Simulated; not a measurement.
## Field gradients of Si3Mo5 from run to run

Cell of run 1: a structure deposited in the COD.

Space group I4/mcm (No. 140); a = 9.6200, c = 4.9000 Å.

| site | Wyckoff | site symmetry | x | y | z |
| --- | --- | --- | --- | --- | --- |
| Si1 | 4a | 422 | 0.0000 | 0.0000 | 0.2500 |
| Si3 | 8h | m.2m | 0.6700 | 0.1700 | 0.5000 |
| Mo7 | 4b | -42m | 0.5000 | 0.0000 | 0.7500 |
| Mo9 | 16k | m.. | 0.0740 | 0.2230 | 0.0000 |

One atom of each set is listed; the run and its k-mesh use a cell of 16 atoms with edges of 7.23, 7.23, 7.23 Å.

Relaxed positions (PBE, cell held):

Si1 (0.0000, 0.0000, 0.2500)
Si3 (0.6674, 0.1674, 0.5000)
Mo7 (0.5000, 0.0000, 0.7500)
Mo9 (0.0767, 0.2240, 0.0000)

All runs are DFT with the program (plane waves and PAW, scalar-relativistic unless spin–orbit coupling is named, Γ-centred meshes, Fermi–Dirac smearing where given) in this cell.

Run 1: PBE, atoms as given; 420 eV, 8×8×8 k-points, smearing 0.02 eV.
Run 2: PBE, atoms relaxed; 420 eV, 8×8×8 k-points, smearing 0.05 eV.
Run 3: r2SCAN, at the relaxed atoms; 500 eV, 8×8×8 k-points, smearing 0.05 eV.
Run 4: PBE with spin–orbit coupling, at the relaxed atoms; 420 eV, 8×8×8 k-points, smearing 0.05 eV.
Run 5: LDA, at the relaxed atoms; 420 eV, 8×8×8 k-points, smearing 0.05 eV.
Run 6: PBEsol, at the relaxed atoms; 420 eV, 8×8×8 k-points, smearing 0.05 eV.

```json
{"run": "1", "Si1 V_zz (η)": "3.49 (0.00)", "Si3 V_zz (η)": "4.27 (0.22)", "Mo7 V_zz (η)": "1.91 (0.00)", "Mo9 V_zz (η)": "4.62 (0.72)"}
{"run": "2", "Si1 V_zz (η)": "?", "Si3 V_zz (η)": "?", "Mo7 V_zz (η)": "?", "Mo9 V_zz (η)": "?"}
{"run": "3", "Si1 V_zz (η)": "3.40 (0.00)", "Si3 V_zz (η)": "3.94 (0.37)", "Mo7 V_zz (η)": "2.25 (0.00)", "Mo9 V_zz (η)": "4.81 (0.68)"}
{"run": "4", "Si1 V_zz (η)": "3.40 (0.00)", "Si3 V_zz (η)": "4.03 (0.35)", "Mo7 V_zz (η)": "1.55 (0.00)", "Mo9 V_zz (η)": "4.62 (0.77)"}
{"run": "5", "Si1 V_zz (η)": "3.46 (0.00)", "Si3 V_zz (η)": "4.12 (0.34)", "Mo7 V_zz (η)": "1.19 (0.00)", "Mo9 V_zz (η)": "4.66 (0.81)"}
{"run": "6", "Si1 V_zz (η)": "3.35 (0.00)", "Si3 V_zz (η)": "4.04 (0.35)", "Mo7 V_zz (η)": "1.48 (0.00)", "Mo9 V_zz (η)": "4.58 (0.80)"}
```

V_zz in 10²¹ V/m².

Problem. Estimate the row of run 2.

Solution. Si1: 3.40 (0.00); Si3: 4.03 (0.34); Mo7: 1.67 (0.00); Mo9: 4.63 (0.76). It lies nearest to run 4, from whose tensors on these sites it differs by 0.12 at most (largest principal value of the difference, on Mo7). Taken one at a time, the functional (between the two that differ most) moves the tensors on these sites by up to 1.07 (largest principal value of the change, on Mo7), the positions of the atoms (as given or relaxed) by 0.34 (Si3), spin–orbit coupling by 0.12 (Mo7).

In runs 1, 2, 3, 4, 5, 6 there is no gap above 0.1 eV, so the gradients can move by 10 % or more with the k-mesh. In run 1 the atoms aren't at the calculated equilibrium (largest force 0.36 eV/Å). The cell isn't the equilibrium one in run 5 (calculated pressure -7 GPa), and the entry's cell may itself be off.

Cost: 6 timed runs behind this (inputs of 16 atoms) took 19 s to 3.2 min of wall time each (median 30 s), on 4 threads of Intel Xeon Platinum 8375C (Ice Lake). Launch command: `dft run input.yaml --threads 4 --pin off --max-ram 8192MiB --backend cpu --events-out ev --progress --plain --runs-dir out`. The hosts were shared, so the times are rough. The program was a development build.
